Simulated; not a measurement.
**Rh: how well frozen cores do, part 1 of 2**

Does the method matter for Rh? The same cell, functional and mesh are run with full-potential LAPW, frozen-core PAW and all-electron PAW on datasets made for the crystal. The cell is first relaxed from a guess with PAW; it needn't be the stable phase of this composition.

Program: an electronic-structure code. Level of theory: DFT PBE, scalar-relativistic. These are calculated values, not measurements.

1 further run of the same task is left out (for a known fault of the program).

**Experimental background.**

From “Strong-coupling superconductivity of SrIr2 and SrRh2: Phonon engineering of metallic Ir and Rh”, 2021, arxiv:2108.03692, for a bulk crystal of Rh: lattice constant a 3.803 Å.

How close the calculation comes is told below.

### 1 The structure to begin with

The structure is cubic, space group Fm-3m (No. 225). Conventional cell: a = 3.545 Å, b = 3.545 Å, c = 3.545 Å, α = 90.00°, β = 90.00°, γ = 90.00°. Rh (site symmetry m-3m) is surrounded by 12 Rh at 2.51 Å.

Structure file:

```cif
data_structure
_symmetry_space_group_name_H-M 'P 1'
_symmetry_Int_Tables_number 1
_cell_length_a 2.5066
_cell_length_b 2.5066
_cell_length_c 2.5066
_cell_angle_alpha 60.000
_cell_angle_beta 60.000
_cell_angle_gamma 60.000
_cell_volume 11.14
loop_
_atom_site_label
_atom_site_type_symbol
_atom_site_fract_x
_atom_site_fract_y
_atom_site_fract_z
_atom_site_occupancy
Rh1 Rh 0.00000 0.00000 0.00000 1
```

### 2 Cell and atoms relaxed first

Contents of input.yaml:

```yaml
crystal:
  lattice:
    - [0.0, 1.7724100296, 1.7724100296]
    - [1.7724100296, 0.0, 1.7724100296]
    - [1.7724100296, 1.7724100296, 0.0]
  atoms:
    - { symbol: Rh, position: [0.0, 0.0, 0.0] }
kpoints:
  mp_grid: { grid: [16, 16, 16] }
scf:
  occupations: { method: fermi_dirac, width: 0.05 }
hamiltonian:
  xc: pbe
  pseudopotentials: { kind: paw }
output:
  forces: true
  stress: true
relax:
  f_tol: 0.005
  max_steps: 80
  cell: {}
```

Started as:

```bash
$ dft run input.yaml --threads 1 --pin off --max-ram 2048MiB --backend cpu --events-out ev --progress --plain --runs-dir out
```

The program printed:

```text
Engine: dft
Pseudopotentials: kind: paw
Pseudopotential: Rh, paw, valence charge 17, recommended cutoff 420 eV (normal)
Functional definition: PBE
  parameter kappa = 0.804
  parameter beta = 0.06672455060314922
  exchange = pbe_x(kappa = kappa, mu = beta*pi^2/3)
  correlation = pbe_c(beta = beta)
Crystal: 1 atoms, lattice volume = 11.136 Å³
Basis set: ecut = 420 eV, 229 PW (Γ), exchange–correlation on 36×36×36 points (8 copies of the dense FFT grid, shifted against one another)
Bands: 13, of which v1, the nominal top of the filled ones, is band 9 counted from 1 (8 counted from 0)
Symmetry: 48 space group operations
Space group: Fm-3m (ITA 225), of the structure as read, at distance tolerance 2.2e-5 Å
k-points: 145 of 4096
Non-local potential: Rh, projectors of the file, l = 0: 3, l = 1: 2, l = 2: 2, l = 3: 1
PAW form: soft (Blöchl's): semilocal exchange-correlation on the pseudo side does not see the compensation charge
PAW one-centre angular grid: Rh, 590 points (default); XC on 64 Gauss nodes
Initial density: superposition of atomic densities (neutral atoms: chi_scale 0, normalization atom), corrected by the library's trained network
Initial wavefunctions: pseudopotential atomic-orbital guess
Functional: x = pbe(κ = 0.804, μ = 0.2195149727645171), c = pbe(β = 0.06672455060314922)
SCF iter   1: F=—  HF=-6402.116794 eV  |F-HF|=—  |Δ(HF+E_count)|=         —  Δρ=3.78e-3  dr2=4.25e-4  ethr=1.77e-3  ⟨swp⟩=5.2  Hψ=10355  notcnv=0
preconditioner: auto → none  [metal: Δε(μ)=0.013 eV  Ē_g=16.552 eV  σ=0.050 eV  W_gap=0.07  n_scr=0 (ndim 8)  ℏωp=33.4 eV  f_vac=0.000  D(μ)=1.09/eV (n_scr^D=14)]
SCF iter   2: F=—  HF=-6402.117059 eV  |F-HF|=—  |Δ(HF+E_count)|=   2.65e-4  Δρ=1.85e-3  dr2=7.97e-5  ethr=2.50e-6  ⟨swp⟩=1.9  Hψ=3573  notcnv=0
SCF iter   3: F=—  HF=-6402.117165 eV  |F-HF|=—  |Δ(HF+E_count)|=   1.06e-4  Δρ=4.78e-4  dr2=1.62e-5  ethr=4.69e-7  ⟨swp⟩=2.5  Hψ=2871  notcnv=0
SCF iter   4: F=—  HF=-6402.117163 eV  |F-HF|=—  |Δ(HF+E_count)|=   2.08e-6  Δρ=1.17e-4  dr2=3.25e-7  ethr=9.54e-8  ⟨swp⟩=2.6  Hψ=2678  notcnv=0
iter 5 did not close the SCF: its close was put off for the readings that it lacked (scf_convergence_deferred on its scf_iter line)
SCF iter   5: F=-6402.117163 eV  HF=-6402.117163 eV  |F-HF|=5.68e-9  |Δ(HF+E_count)|=   3.07e-7  Δρ=1.53e-5  dr2=1.48e-8  ethr=1.91e-9  ⟨swp⟩=2.3  Hψ=2805  notcnv=0
SCF iter   6: F=-6402.117163 eV  HF=-6402.117163 eV  |F-HF|=4.83e-10  |Δ(HF+E_count)|=  5.93e-10  Δρ=3.79e-6  dr2=9.52e-10  ethr=8.72e-11  ⟨swp⟩=1.4  Hψ=5654  notcnv=0
SCF 1 converged in 6 iterations: F = -6402.117163 eV  dr2 = 9.52e-10
relax step   1: F+E_penalty+E_count = -6402.11716341 eV  Δ(F+E_penalty+E_count) = +0.000e0 eV  max|allowed force component| = 0.000e0 eV/Å  Δτ_max = 0.0000 Å  P = +107.740 GPa  Ω = 11.136 Å³  (6 SCF iters, dr2 threshold 1.00e-7 eV, accepted)
Crystal: 1 atoms, lattice volume = 12.845 Å³
Basis set: ecut = 420 eV, 259 PW (Γ), exchange–correlation on 36×36×36 points (8 copies of the dense FFT grid, shifted against one another)
Initial density: handed on by an earlier stage of this run
Initial wavefunctions: those handed on with the density
iter 1 solved again at ethr=3.86e-5 eV; its pass at ethr=3.10e-3 eV (dr2=6.56e-3 eV) is discarded
SCF iter   1: F=—  HF=-6402.792243 eV  |F-HF|=—  |Δ(HF+E_count)|=         —  Δρ=9.58e-3  dr2=6.60e-3  ethr=3.86e-5  ⟨swp⟩=1.0  Hψ=13298  notcnv=0
preconditioner: auto → none  [metal: Δε(μ)=0.007 eV  Ē_g=14.826 eV  σ=0.050 eV  W_gap=0.04  n_scr=0 (ndim 8)  ℏωp=31.1 eV  f_vac=0.000  D(μ)=1.34/eV (n_scr^D=14)]
SCF iter   2: F=—  HF=-6402.792394 eV  |F-HF|=—  |Δ(HF+E_count)|=   1.50e-4  Δρ=5.06e-3  dr2=9.68e-4  ethr=3.86e-5  ⟨swp⟩=2.2  Hψ=2908  notcnv=0
SCF iter   3: F=—  HF=-6402.792652 eV  |F-HF|=—  |Δ(HF+E_count)|=   2.58e-4  Δρ=1.99e-3  dr2=1.82e-4  ethr=5.70e-6  ⟨swp⟩=2.2  Hψ=3006  notcnv=0
SCF iter   4: F=—  HF=-6402.792744 eV  |F-HF|=—  |Δ(HF+E_count)|=   9.17e-5  Δρ=1.03e-4  dr2=4.24e-7  ethr=1.07e-6  ⟨swp⟩=2.0  Hψ=3128  notcnv=0
SCF iter   5: F=—  HF=-6402.792742 eV  |F-HF|=—  |Δ(HF+E_count)|=   1.34e-6  Δρ=2.95e-6  dr2=2.38e-10  ethr=5.88e-10  ⟨swp⟩=4.0  Hψ=5679  notcnv=0
SCF iter   6: F=-6402.792742 eV  HF=-6402.792742 eV  |F-HF|=4.55e-12  |Δ(HF+E_count)|=  1.85e-10  Δρ=5.22e-7  dr2=1.72e-11  ethr=1.40e-12  ⟨swp⟩=1.0  Hψ=5060  notcnv=0
SCF 2 converged in 6 iterations: F = -6402.792742 eV  dr2 = 1.72e-11
relax step   2: F+E_penalty+E_count = -6402.79274243 eV  Δ(F+E_penalty+E_count) = -6.756e-1 eV  max|allowed force component| = 0.000e0 eV/Å  Δτ_max = 0.0000 Å  P = +28.969 GPa  Ω = 12.845 Å³  energy of the carried Pulay correction = -2.227e-3 eV  (6 SCF iters, dr2 threshold 1.00e-7 eV, accepted)
Crystal: 1 atoms, lattice volume = 13.612 Å³
Basis set: ecut = 420 eV, 283 PW (Γ), exchange–correlation on 36×36×36 points (8 copies of the dense FFT grid, shifted against one another)
iter 1 solved again at ethr=1.55e-5 eV; its pass at ethr=3.10e-3 eV (dr2=2.63e-3 eV) is discarded
SCF iter   1: F=—  HF=-6402.879270 eV  |F-HF|=—  |Δ(HF+E_count)|=         —  Δρ=5.06e-3  dr2=2.80e-3  ethr=1.55e-5  ⟨swp⟩=1.0  Hψ=13265  notcnv=0
preconditioner: auto → none  [metal: Δε(μ)=0.005 eV  Ē_g=14.162 eV  σ=0.050 eV  W_gap=0.02  n_scr=0 (ndim 8)  ℏωp=30.2 eV  f_vac=0.000  D(μ)=1.46/eV (n_scr^D=14)]
SCF iter   2: F=—  HF=-6402.878775 eV  |F-HF|=—  |Δ(HF+E_count)|=   4.94e-4  Δρ=2.53e-3  dr2=3.22e-4  ethr=1.55e-5  ⟨swp⟩=2.1  Hψ=2635  notcnv=0
SCF iter   3: F=—  HF=-6402.878738 eV  |F-HF|=—  |Δ(HF+E_count)|=   3.75e-5  Δρ=1.10e-3  dr2=5.43e-5  ethr=1.89e-6  ⟨swp⟩=2.8  Hψ=2982  notcnv=0
SCF iter   4: F=—  HF=-6402.878752 eV  |F-HF|=—  |Δ(HF+E_count)|=   1.41e-5  Δρ=1.91e-4  dr2=1.45e-6  ethr=3.20e-7  ⟨swp⟩=1.0  Hψ=1885  notcnv=0
SCF iter   5: F=-6402.878753 eV  HF=-6402.878753 eV  |F-HF|=5.44e-9  |Δ(HF+E_count)|=   7.61e-7  Δρ=1.60e-5  dr2=7.62e-9  ethr=5.88e-10  ⟨swp⟩=3.0  Hψ=6843  notcnv=0
SCF 3 converged in 5 iterations: F = -6402.878753 eV  dr2 = 7.62e-9
relax step   3: F+E_penalty+E_count = -6402.87875252 eV  Δ(F+E_penalty+E_count) = -8.601e-2 eV  max|allowed force component| = 0.000e0 eV/Å  Δτ_max = 0.0000 Å  P = +8.410 GPa  Ω = 13.612 Å³  energy of the carried Pulay correction = -3.126e-3 eV  (5 SCF iters, dr2 threshold 1.00e-7 eV, accepted)
Crystal: 1 atoms, lattice volume = 13.953 Å³
iter 1 solved again at ethr=3.36e-6 eV; its pass at ethr=3.10e-3 eV (dr2=5.70e-4 eV) is discarded
SCF iter   1: F=—  HF=-6402.888468 eV  |F-HF|=—  |Δ(HF+E_count)|=         —  Δρ=2.36e-3  dr2=6.59e-4  ethr=3.36e-6  ⟨swp⟩=1.5  Hψ=12802  notcnv=0
preconditioner: auto → none  [metal: Δε(μ)=0.004 eV  Ē_g=13.885 eV  σ=0.050 eV  W_gap=0.02  n_scr=0 (ndim 8)  ℏωp=29.8 eV  f_vac=0.000  D(μ)=1.51/eV (n_scr^D=14)]
SCF iter   2: F=—  HF=-6402.888338 eV  |F-HF|=—  |Δ(HF+E_count)|=   1.30e-4  Δρ=1.17e-3  dr2=7.58e-5  ethr=3.36e-6  ⟨swp⟩=2.1  Hψ=2581  notcnv=0
SCF iter   3: F=—  HF=-6402.888326 eV  |F-HF|=—  |Δ(HF+E_count)|=   1.21e-5  Δρ=4.99e-4  dr2=1.15e-5  ethr=4.46e-7  ⟨swp⟩=2.8  Hψ=2920  notcnv=0
SCF iter   4: F=—  HF=-6402.888328 eV  |F-HF|=—  |Δ(HF+E_count)|=   1.70e-6  Δρ=6.31e-5  dr2=1.56e-7  ethr=6.78e-8  ⟨swp⟩=1.0  Hψ=1885  notcnv=0
SCF iter   5: F=-6402.888328 eV  HF=-6402.888328 eV  |F-HF|=3.64e-10  |Δ(HF+E_count)|=   9.45e-8  Δρ=4.69e-6  dr2=5.09e-10  ethr=5.88e-10  ⟨swp⟩=4.0  Hψ=5331  notcnv=0
SCF 4 converged in 5 iterations: F = -6402.888328 eV  dr2 = 5.09e-10
relax step   4: F+E_penalty+E_count = -6402.88832785 eV  Δ(F+E_penalty+E_count) = -9.575e-3 eV  max|allowed force component| = 0.000e0 eV/Å  Δτ_max = 0.0000 Å  P = +1.118 GPa  Ω = 13.953 Å³  energy of the carried Pulay correction = -3.509e-3 eV  (5 SCF iters, dr2 threshold 1.00e-7 eV, accepted)
Crystal: 1 atoms, lattice volume = 14.009 Å³
iter 1 solved again at ethr=1.07e-7 eV; its pass at ethr=3.10e-3 eV (dr2=1.81e-5 eV) is discarded
SCF iter   1: F=—  HF=-6402.888464 eV  |F-HF|=—  |Δ(HF+E_count)|=         —  Δρ=3.94e-4  dr2=1.87e-5  ethr=1.07e-7  ⟨swp⟩=2.0  Hψ=12309  notcnv=0
preconditioner: auto → none  [metal: Δε(μ)=0.004 eV  Ē_g=13.836 eV  σ=0.050 eV  W_gap=0.02  n_scr=0 (ndim 8)  ℏωp=29.8 eV  f_vac=0.000  D(μ)=1.52/eV (n_scr^D=14)]
SCF iter   2: F=—  HF=-6402.888462 eV  |F-HF|=—  |Δ(HF+E_count)|=   1.95e-6  Δρ=1.96e-4  dr2=2.18e-6  ethr=1.07e-7  ⟨swp⟩=2.1  Hψ=2543  notcnv=0
SCF iter   3: F=—  HF=-6402.888462 eV  |F-HF|=—  |Δ(HF+E_count)|=   4.32e-7  Δρ=8.23e-5  dr2=3.17e-7  ethr=1.28e-8  ⟨swp⟩=2.7  Hψ=2941  notcnv=0
SCF iter   4: F=-6402.888462 eV  HF=-6402.888462 eV  |F-HF|=1.85e-9  |Δ(HF+E_count)|=   3.75e-8  Δρ=1.04e-5  dr2=4.06e-9  ethr=5.88e-10  ⟨swp⟩=3.4  Hψ=5041  notcnv=0
SCF 5 converged in 4 iterations: F = -6402.888462 eV  dr2 = 4.06e-9
relax step   5: F+E_penalty+E_count = -6402.88846199 eV  Δ(F+E_penalty+E_count) = -1.341e-4 eV  max|allowed force component| = 0.000e0 eV/Å  Δτ_max = 0.0000 Å  P = +0.004 GPa  Ω = 14.009 Å³  energy of the carried Pulay correction = -3.571e-3 eV  (4 SCF iters, dr2 threshold 1.00e-7 eV, accepted)
Basis set: ecut = 420 eV, 283 PW (Γ), exchange–correlation on 40×40×40 points (8 copies of the dense FFT grid, shifted against one another)
Initial wavefunctions: pseudopotential atomic-orbital guess (no wavefunctions were taken with the density)
iter 1 solved again at ethr=2.59e-7 eV; its pass at ethr=3.10e-3 eV (dr2=4.40e-5 eV) is discarded
SCF iter   1: F=—  HF=-6402.892186 eV  |F-HF|=—  |Δ(HF+E_count)|=         —  Δρ=2.85e-3  dr2=3.82e-5  ethr=2.59e-7  ⟨swp⟩=2.9  Hψ=14964  notcnv=0
preconditioner: auto → none  [metal: Δε(μ)=0.004 eV  Ē_g=13.831 eV  σ=0.050 eV  W_gap=0.02  n_scr=0 (ndim 8)  ℏωp=29.8 eV  f_vac=0.000  D(μ)=1.52/eV (n_scr^D=14)]
SCF iter   2: F=—  HF=-6402.893843 eV  |F-HF|=—  |Δ(HF+E_count)|=   1.66e-3  Δρ=1.42e-3  dr2=1.01e-5  ethr=2.25e-7  ⟨swp⟩=2.2  Hψ=2619  notcnv=0
SCF iter   3: F=—  HF=-6402.894338 eV  |F-HF|=—  |Δ(HF+E_count)|=   4.95e-4  Δρ=4.17e-4  dr2=2.68e-6  ethr=5.93e-8  ⟨swp⟩=2.6  Hψ=2803  notcnv=0
SCF iter   4: F=—  HF=-6402.894378 eV  |F-HF|=—  |Δ(HF+E_count)|=   3.95e-5  Δρ=1.06e-5  dr2=1.40e-8  ethr=1.58e-8  ⟨swp⟩=2.6  Hψ=2823  notcnv=0
SCF iter   5: F=—  HF=-6402.894377 eV  |F-HF|=—  |Δ(HF+E_count)|=   9.17e-7  Δρ=3.13e-6  dr2=1.78e-10  ethr=8.24e-11  ⟨swp⟩=2.0  Hψ=3074  notcnv=0
SCF iter   6: F=-6402.894377 eV  HF=-6402.894377 eV  |F-HF|=0.00e0  |Δ(HF+E_count)|=   1.09e-9  Δρ=4.54e-7  dr2=4.77e-12  ethr=1.00e-12  ⟨swp⟩=5.2  Hψ=7572  notcnv=0
SCF 6 converged in 6 iterations: F = -6402.894377 eV  dr2 = 4.77e-12
relax step   6: F+E_penalty+E_count = -6402.89437689 eV  Δ(F+E_penalty+E_count) = -5.915e-3 eV  max|allowed force component| = 0.000e0 eV/Å  Δτ_max = 0.0000 Å  P = +0.785 GPa  Ω = 14.009 Å³  stress off target by 7.85e-1 GPa  SCF on the basis re-selected at this cell (its energy is not comparable with the rows above)  (6 SCF iters)
basis re-selected at this cell: Δ(F+E_penalty+E_count) = -5.915e-3 eV, ΔP = +0.781 GPa vs the last step (what re-selecting the basis moved, of the pressure what is left beyond the Pulay correction that the steps carried, after the strain that the cell walked since its last selection, with what the two solves' SCF thresholds leave and, on support functions, any second-order correction that the steps lacked; it is no measure of the basis error at this ecutwfc). The dense FFT grid was sized anew with the basis: this SCF ran on 20×20×20 points, the steps before it on 18×18×18, so part of this shift can come from that change (see relax.cell in the input reference). This SCF's stress stands 7.85e-1 GPa from its target on what of the cell is left free (relax.cell.stress_tol is 5.00e-2 GPa) and its largest allowed force component is 0.00e0 eV/Å (relax.f_tol is 5.00e-3 eV/Å): not within both, so this SCF does not close the relaxation
Crystal: 1 atoms, lattice volume = 14.049 Å³
iter 1 solved again at ethr=5.35e-8 eV; its pass at ethr=3.10e-3 eV (dr2=9.09e-6 eV) is discarded
SCF iter   1: F=—  HF=-6402.894456 eV  |F-HF|=—  |Δ(HF+E_count)|=         —  Δρ=2.77e-4  dr2=9.81e-6  ethr=5.35e-8  ⟨swp⟩=2.0  Hψ=12422  notcnv=0
preconditioner: auto → none  [metal: Δε(μ)=0.004 eV  Ē_g=13.801 eV  σ=0.050 eV  W_gap=0.02  n_scr=0 (ndim 8)  ℏωp=29.7 eV  f_vac=0.000  D(μ)=1.53/eV (n_scr^D=14)]
SCF iter   2: F=—  HF=-6402.894453 eV  |F-HF|=—  |Δ(HF+E_count)|=   2.46e-6  Δρ=1.36e-4  dr2=1.15e-6  ethr=5.35e-8  ⟨swp⟩=2.3  Hψ=2722  notcnv=0
SCF iter   3: F=—  HF=-6402.894453 eV  |F-HF|=—  |Δ(HF+E_count)|=   2.27e-7  Δρ=5.56e-5  dr2=1.42e-7  ethr=6.78e-9  ⟨swp⟩=2.7  Hψ=2950  notcnv=0
SCF iter   4: F=-6402.894453 eV  HF=-6402.894453 eV  |F-HF|=7.67e-10  |Δ(HF+E_count)|=   4.00e-8  Δρ=5.26e-6  dr2=9.21e-10  ethr=5.88e-10  ⟨swp⟩=3.2  Hψ=5005  notcnv=0
SCF 7 converged in 4 iterations: F = -6402.894453 eV  dr2 = 9.21e-10
relax step   7: F+E_penalty+E_count = -6402.89445304 eV  Δ(F+E_penalty+E_count) = -7.616e-5 eV  max|allowed force component| = 0.000e0 eV/Å  Δτ_max = 0.0000 Å  P = +0.053 GPa  Ω = 14.049 Å³  energy of the carried Pulay correction = -2.764e-5 eV  (4 SCF iters, dr2 threshold 1.00e-7 eV, accepted)
Crystal: 1 atoms, lattice volume = 14.052 Å³
iter 1 solved again at ethr=3.19e-10 eV; its pass at ethr=3.10e-3 eV (dr2=5.42e-8 eV) is discarded
SCF iter   1: F=—  HF=-6402.894452 eV  |F-HF|=—  |Δ(HF+E_count)|=         —  Δρ=2.29e-5  dr2=5.79e-8  ethr=3.19e-10  ⟨swp⟩=2.0  Hψ=12421  notcnv=0
preconditioner: auto → none  [metal: Δε(μ)=0.004 eV  Ē_g=13.798 eV  σ=0.050 eV  W_gap=0.02  n_scr=0 (ndim 8)  ℏωp=29.7 eV  f_vac=0.000  D(μ)=1.53/eV (n_scr^D=14)]
SCF iter   2: F=—  HF=-6402.894451 eV  |F-HF|=—  |Δ(HF+E_count)|=   4.85e-7  Δρ=1.20e-5  dr2=7.59e-9  ethr=3.19e-10  ⟨swp⟩=2.1  Hψ=2598  notcnv=0
SCF iter   3: F=-6402.894451 eV  HF=-6402.894451 eV  |F-HF|=5.16e-10  |Δ(HF+E_count)|=  5.62e-10  Δρ=5.31e-6  dr2=1.25e-9  ethr=4.12e-11  ⟨swp⟩=3.9  Hψ=5285  notcnv=0
SCF 8 converged in 3 iterations: F = -6402.894451 eV  dr2 = 1.25e-9
relax step   8: F+E_penalty+E_count = -6402.89445145 eV  Δ(F+E_penalty+E_count) = +1.590e-6 eV  max|allowed force component| = 0.000e0 eV/Å  Δτ_max = 0.0000 Å  P = -0.001 GPa  Ω = 14.052 Å³  energy of the carried Pulay correction = -2.971e-5 eV  (3 SCF iters, dr2 threshold 7.00e-9 eV, accepted)
iter 1 solved again at ethr=9.36e-9 eV; its pass at ethr=3.10e-3 eV (dr2=1.59e-6 eV) is discarded
SCF iter   1: F=—  HF=-6402.894483 eV  |F-HF|=—  |Δ(HF+E_count)|=         —  Δρ=1.06e-5  dr2=3.74e-9  ethr=9.36e-9  ⟨swp⟩=3.3  Hψ=16046  notcnv=0
SCF iter   2: F=—  HF=-6402.894483 eV  |F-HF|=—  |Δ(HF+E_count)|=   4.77e-7  Δρ=4.37e-6  dr2=6.90e-10  ethr=2.20e-11  ⟨swp⟩=2.2  Hψ=3079  notcnv=0
SCF iter   3: F=—  HF=-6402.894483 eV  |F-HF|=—  |Δ(HF+E_count)|=  1.04e-10  Δρ=1.18e-6  dr2=1.33e-10  ethr=4.06e-12  ⟨swp⟩=2.5  Hψ=3047  notcnv=0
SCF iter   4: F=-6402.894483 eV  HF=-6402.894483 eV  |F-HF|=1.82e-12  |Δ(HF+E_count)|=  3.09e-11  Δρ=1.87e-7  dr2=6.72e-13  ethr=1.00e-12  ⟨swp⟩=3.6  Hψ=8176  notcnv=0
SCF 9 converged in 4 iterations: F = -6402.894483 eV  dr2 = 6.72e-13
relax step   9: F+E_penalty+E_count = -6402.89448298 eV  Δ(F+E_penalty+E_count) = -3.153e-5 eV  max|allowed force component| = 0.000e0 eV/Å  Δτ_max = 0.0000 Å  P = -0.004 GPa  Ω = 14.052 Å³  stress off target by 4.30e-3 GPa  SCF on the basis re-selected at this cell (its energy is not comparable with the rows above)  (4 SCF iters)
basis re-selected at this cell: Δ(F+E_penalty+E_count) = -3.153e-5 eV, ΔP = -0.003 GPa vs the last step (what re-selecting the basis moved, of the pressure what is left beyond the Pulay correction that the steps carried, after the strain that the cell walked since its last selection, with what the two solves' SCF thresholds leave and, on support functions, any second-order correction that the steps lacked; it is no measure of the basis error at this ecutwfc). This SCF's stress stands 4.30e-3 GPa from its target on what of the cell is left free (relax.cell.stress_tol is 5.00e-2 GPa) and its largest allowed force component is 0.00e0 eV/Å (relax.f_tol is 5.00e-3 eV/Å): within both
SCF converged after 4 iterations
Free energy (F): -6402.894483 eV
Harris-Foulkes:  -6402.894483 eV  (|F-HF|=1.82e-12)
Internal energy: -6402.882064 eV  (E = F + TS)
E sigma→0 (E₀):  -6402.888274 eV
Entropy (-TS):   -0.012419 eV (-12.419 meV/atom)
Fermi energy:    21.765621 eV
--- Per-component energies (eV) ---
  E_band       = -94.305162
  E_kinetic    = 572.817981
  E_local      = -1590.045267  (includes V_loc(G=0)·N_el)
  E_nonlocal   = 354.557594
  E_hartree    = 558.886679
  E_xc         = -221.761013
  E_vxc        = -278.381493  (∫ρ·V_xc dr)
  E_paw        = -3586.866143  (= ΣΔE_a)
  E_vpaw       = -271.028219  (= ΣTr[D̂ρ^β])
  E_aug_tail   = 0.000886  (compensation charges beyond the density's cutoff)
  E_ewald      = -2490.472781
  E_smearing   = -0.012419  (= −TS)
  E_closure    = -0.000000  (closes the sum)
  Σ components = -6402.894483   (vs F -6402.894483, Δ=0.00e0)
--- Forces (eV/Å), atoms counted from 1 ---
  atom   1  Rh    -0.00000000     0.00000000    -0.00000000
  max |Σ_I F_I| component: 2.96e-31 eV/Å
--- Stress (GPa, compression-positive) ---
       -0.004302      -0.000000      -0.000000
       -0.000000      -0.004302      -0.000000
       -0.000000       0.000000      -0.004302
  P = ⅓ Tr σ = -0.0043 GPa (-0.043 kbar)
--- Relaxed structure (7 steps of the walk, 7 accepted, 2 SCFs on fresh bases) ---
  F+E_penalty+E_count = -6402.89448298 eV   max|allowed force component| = 0.000e0 eV/Å   (the final SCF, on the basis selected at the relaxed cell)
  cell:  # Å, volume = 14.0518 Å³
    - [-5.784043411385543e-34, 1.915288173863505, 1.915288173863505]
    - [1.915288173863505, -7.4698950132440375e-34, 1.915288173863505]
    - [1.915288173863505, 1.915288173863505, -1.726256314113416e-33]
  atoms:
    - { symbol: Rh, position: [0.0, 0.0, 0.0] }
```

It took 6 s on 1 thread of Intel Xeon 6975P-C (Granite Rapids), shared host; peak memory 0.36 GiB.

Relaxation path:

| step | E - E(step 1) (eV/cell) | largest force component (eV/Å) | pressure (GPa) | volume (Å³) |
| --- | --- | --- | --- | --- |
| 1 | 0.0000 | 0.0000 | 107.74 | 11.14 |
| 2 | -0.6756 | 0.0000 | 28.97 | 12.85 |
| 3 | -0.7616 | 0.0000 | 8.41 | 13.61 |
| 4 | -0.7712 | 0.0000 | 1.12 | 13.95 |
| 5 | -0.7713 | 0.0000 | 0.00 | 14.01 |
| 6 | -0.7772 | 0.0000 | 0.78 | 14.01 |
| 7 | -0.7773 | 0.0000 | 0.05 | 14.05 |
| 8 | -0.7773 | 0.0000 | 0.00 | 14.05 |
| 9 | -0.7773 | 0.0000 | 0.00 | 14.05 |

Step 1 is the start. Steps 6, 9 each repeat the geometry before them on a plane-wave basis chosen anew, so the energy can jump there without any move.

Lengths and angles in the start's conventional setting:

|  | before | after | change |
| --- | --- | --- | --- |
| a (Å) | 3.545 | 3.831 | +8.1 % |
| b (Å) | 3.545 | 3.831 | +8.1 % |
| c (Å) | 3.545 | 3.831 | +8.1 % |
| volume (Å³/atom) | 11.14 | 14.05 | +26.2 % |
| shortest distance (Å) | 2.507 | 2.709 | +8.1 % |
| space group (0.01 Å) | Fm-3m | Fm-3m | same |

Forces and stress were held to the start's 48 operations: a distortion of lower symmetry was not tested.

(Continued in part 2 of 2.)
